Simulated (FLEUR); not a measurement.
# Ti2O (P-3m1) in FLEUR: further runs, part 2 of 2

FLEUR MaX-R8.1 (patched build s14). Earlier steps stand in the parts before.

## 3. Single point, PBE (atoms moved at random, drawn with an rms of 0.05 Å)

File inp.xml:

```xml
<?xml version="1.0" encoding="UTF-8" standalone="no"?>
<fleurInput fleurInputVersion="0.39">
   <comment>
      Ti2O                                                                                                
   </comment>
   <calculationSetup>
      <cutoffs Kmax="4.46" Gmax="13.8" GmaxXC="13.8" numbands="0"/>
      <scfLoop itmax="60" minDistance="0.00001" maxIterBroyd="15" imix="Anderson" alpha="0.05" precondParam="0.0" spinf="2.0"/>
      <coreElectrons ctail="T" frcor="F" kcrel="0" coretail_lmax="0"/>
      <xcFunctional name="pbe" relativisticCorrections="F"/>
      <magnetism jspins="1"/>
      <soc l_soc="F" theta="0.0" phi="0.0" spav="F"/>
      <expertModes spex="0" secvar="F"/>
      <geometryOptimization l_f="T" forcealpha="1.0" forcemix="BFGS" epsdisp="0.0005" epsforce="0.0002"/>
      <ldaU l_linMix="F" mixParam="0.05" spinf="1.0"/>
   </calculationSetup>
   <cell>
      <bzIntegration valenceElectrons="30.0" mode="hist" fermiSmearingEnergy="0.00183747">
         <kPointListSelection listName="default-1"/>
         <!-- k-points included here -->
         <xi:include xmlns:xi="http://www.w3.org/2001/XInclude" href="kpts.xml"> </xi:include>
      </bzIntegration>
      <!-- symmetry operations included here -->
      <xi:include xmlns:xi="http://www.w3.org/2001/XInclude" href="sym.xml"> </xi:include>
      <bulkLattice scale="1.0">
         <bravaisMatrix>
            <row-1>    5.5168664481572396     0.0000000000000000     0.0000000000000000</row-1>
            <row-2>   -2.7584332240786198     4.7777464933745293     0.0000000000000000</row-2>
            <row-3>    0.0000000000000000     0.0000000000000000     8.9062792252397998</row-3>
         </bravaisMatrix>
      </bulkLattice>
   </cell>
   <atomSpecies>
      <species name="Titanium (Ti)" element="Ti" atomicNumber="22">
         <mtSphere radius="2.06" gridPoints="685" logIncrement="0.017"/>
         <atomicCutoffs lmax="8" lnonsphr="6"/>
         <electronConfig flipSpins="F">
            <coreConfig>(1s1/2) (2s1/2) (2p1/2) (2p3/2)</coreConfig>
            <valenceConfig>(3s1/2) (3p1/2) (3p3/2) (4s1/2) (3d3/2) (3d5/2)</valenceConfig>
            <stateOccupation state="(3d3/2)" spinUp="0.400000" spinDown="0.400000"/>
            <stateOccupation state="(3d5/2)" spinUp="0.600000" spinDown="0.600000"/>
         </electronConfig>
         <energyParameters s="4" p="4" d="3" f="4"/>
         <lo type="SCLO" l="0" n="3" eDeriv="0"/>
         <lo type="SCLO" l="1" n="3" eDeriv="0"/>
         <lo type="SCLO" l="1" n="3" eDeriv="1"/>
         <lo type="SCLO" l="2" n="3" eDeriv="2"/>
         <lo type="SCLO" l="3" n="4" eDeriv="2"/>
      </species>
      <species name="Oxygen (O)" element="O" atomicNumber="8">
         <mtSphere radius="1.57" gridPoints="523" logIncrement="0.02"/>
         <atomicCutoffs lmax="8" lnonsphr="6"/>
         <electronConfig flipSpins="F">
            <coreConfig>(1s1/2)</coreConfig>
            <valenceConfig>(2s1/2) (2p1/2) (2p3/2)</valenceConfig>
            <stateOccupation state="(2p1/2)" spinUp="0.666667" spinDown="0.666667"/>
            <stateOccupation state="(2p3/2)" spinUp="1.333333" spinDown="1.333333"/>
         </electronConfig>
         <energyParameters s="2" p="2" d="3" f="4"/>
         <lo type="SCLO" l="0" n="2" eDeriv="2"/>
         <lo type="SCLO" l="1" n="2" eDeriv="2"/>
         <lo type="SCLO" l="2" n="3" eDeriv="2"/>
      </species>
   </atomSpecies>
   <atomGroups>
      <atomGroup species="Titanium (Ti)">
         <relPos label="                   1">.3420910000 -.3382910000 -.2708550000</relPos>
         <force calculate="T" relaxXYZ="TTT"/>
      </atomGroup>
      <atomGroup species="Titanium (Ti)">
         <relPos label="                   2">-.3279300000 .3432450000 .2837040000</relPos>
         <force calculate="T" relaxXYZ="TTT"/>
      </atomGroup>
      <atomGroup species="Oxygen (O)">
         <relPos label="                   3">.0126580000 .0112720000 .0012250000</relPos>
         <force calculate="T" relaxXYZ="TTT"/>
      </atomGroup>
   </atomGroups>
   <output dos="F" band="F" slice="F">
      <checks vchk="F" cdinf="F"/>
      <bandDOS minEnergy="-.5*Htr" maxEnergy="0.5*Htr" sigma="0.015" storeEVData="T"/>
      <vacuumDOS vacdos="F" integ="F" star="F" nstars="0" locx1="0.0" locy1="0.0" locx2="0.0" locy2="0.0" nstm="0" tworkf="0.0"/>
      <unfoldingBand unfoldBand="F" supercellX="1" supercellY="1" supercellZ="1"/>
      <plotting iplot="0" polar="F">
         <plot TwoD="T" vec1="  1.0  0.0  0.0" vec2="  0.0  1.0  0.0" vec3="  0.0  0.0  1.0" zero="  0.0  0.0  0.0" file="plot"/>
      </plotting>
      <chargeDensitySlicing numkpt="0" minEigenval="0.0" maxEigenval="0.0" nnne="0" pallst="F"/>
      <specialOutput eonly="F"/>
      <magneticCircularDichroism mcd="F" energyLo="-10.0" energyUp="0.0"/>
   </output>
  <!-- We include the file relax.xml here to enable relaxations (see documentation) -->
  <xi:include xmlns:xi="http://www.w3.org/2001/XInclude" href="relax.xml"> <xi:fallback/> </xi:include>
</fleurInput>
```

File crystal.txt:

```
Ti2O
&input cartesian=F /
2.9194000000  0.0000000000  0.0000000000
-1.4597000000  2.5282745638  0.0000000000
0.0000000000  0.0000000000  4.7130000000
1.8897261246
1.0 1.0 1.0

3
22 0.3420910000  0.6617090000  0.7291450000
22 0.6720700000  0.3432450000  0.2837040000
8 0.0126580000  0.0112720000  0.0012250000

&kpt div1=10 div2=10 div3=6 gamma=T /
```

Potentials or basis: all-electron, FLAPW.

Launch:

```
> inpgen -f crystal.txt -profile fastHighL
> # inp.xml edited to the form shown
> fleur
```

The program printed:

```text
Welcome to FLEUR        (www.flapw.de)
      MaX-Release 8.1          (www.max-centre.eu)

 ========== k-point set info ==========
 Selected k-point list: default-1
 k-point list type: mesh
 10 x 10 x 6
 Number of k points: 304

 ------------Calculation Setup---------------------------
 Number of OMP-threads    :            1
 Number of basis functions:          465
 Approximate size of matrices (H+S) per k-point:         0.006 GB
 --------------------------------------------------------
 Iteration:     1   Distance:      18.26879296 me/bohr^3
 Iteration:     2   Distance:      15.47759012 me/bohr^3
 Iteration:     3   Distance:       6.12881030 me/bohr^3
 Iteration:     4   Distance:       6.69565578 me/bohr^3
 Iteration:     5   Distance:       3.19724227 me/bohr^3
 Iteration:     6   Distance:       2.07386407 me/bohr^3
 Iteration:     7   Distance:       1.64756168 me/bohr^3
 Iteration:     8   Distance:       0.62958170 me/bohr^3
 Iteration:     9   Distance:       0.26646835 me/bohr^3
 Iteration:    10   Distance:       0.10190530 me/bohr^3
 Iteration:    11   Distance:       0.07214866 me/bohr^3
 Iteration:    12   Distance:       0.01038453 me/bohr^3
 Iteration:    13   Distance:       0.00528790 me/bohr^3
 Iteration:    14   Distance:       0.00341736 me/bohr^3
 Iteration:    15   Distance:       0.00051914 me/bohr^3
 Iteration:    16   Distance:       0.00047420 me/bohr^3
 Iteration:    17   Distance:       0.00033916 me/bohr^3
 Iteration:    18   Distance:       0.00022783 me/bohr^3
 Iteration:    19   Distance:       0.00007818 me/bohr^3
 Iteration:    20   Distance:       0.00003061 me/bohr^3
 Iteration:    21   Distance:       0.00000546 me/bohr^3
 Reset of history

 ********************************************************************
 Run finished successfully
 Stop message:
   Structural relaxation: new displacements generated
 ********************************************************************
```

out.xml (last iteration):

```text
<iteration numberForCurrentRun="   22" overallNumber="   22">
         <energyParameters units="Htr">
            <atomicEP atomType="1" spin="1" branch="4s" branchLowest="-1.53" branchHighest="3.66" value="0.2332929835"/>
            <atomicEP atomType="1" spin="1" branch="4p" branchLowest="-0.60" branchHighest="4.20" value="0.3393189430"/>
[... 111 lines left out ...]
         <totalForcesOnRepresentativeAtoms units="Htr/bohr">
            <forceTotal atomType="1" x="2.820423" y="-1.616269" z="-2.412310" F_x="-0.00153221" F_y="0.00411024" F_z="0.01519878"/>
            <forceTotal atomType="2" x="-2.755964" y="1.639938" z="2.526747" F_x="0.00210184" F_y="-0.00010176" F_z="-0.02165213"/>
            <forceTotal atomType="3" x="0.038739" y="0.053855" z="0.010910" F_x="-0.00057924" F_y="-0.00401653" F_z="0.00647771"/>
         </totalForcesOnRepresentativeAtoms>
      </iteration>
```

It took 12 min on 1 thread of AMD EPYC 9R45 (Zen 5), shared host; peak memory 0.21 GiB.

What came out:

| Quantity | Value |
| --- | --- |
| Free energy | -48518.3114 eV |
| Largest force | 1.119 eV/Å |
| Band gap on the k mesh | none (metal or under the smearing width) |
| Valence electrons inside the program's atomic spheres | Ti 9.71, 9.70; O 5.12 (radii Ti 2.06, O 1.57 bohr) |

Forces in eV/Å, atoms in the order of the input:
```
Ti  -0.079  0.211  0.782
Ti   0.108 -0.005 -1.113
O   -0.030 -0.207  0.333
```

Core levels (eV from the Fermi level):
```tsv
atom	levels
1 Ti	1s1/2 -4862.2, 2s1/2 -531.2, 2p1/2 -442.4, 2p3/2 -436.6
2 Ti	1s1/2 -4862.2, 2s1/2 -531.2, 2p1/2 -442.4, 2p3/2 -436.6
3 O	1s1/2 -508.3
```

Caveat: semilocal functionals often make such compounds metallic where correlation or magnetic order opens a gap, which also shifts bond lengths.
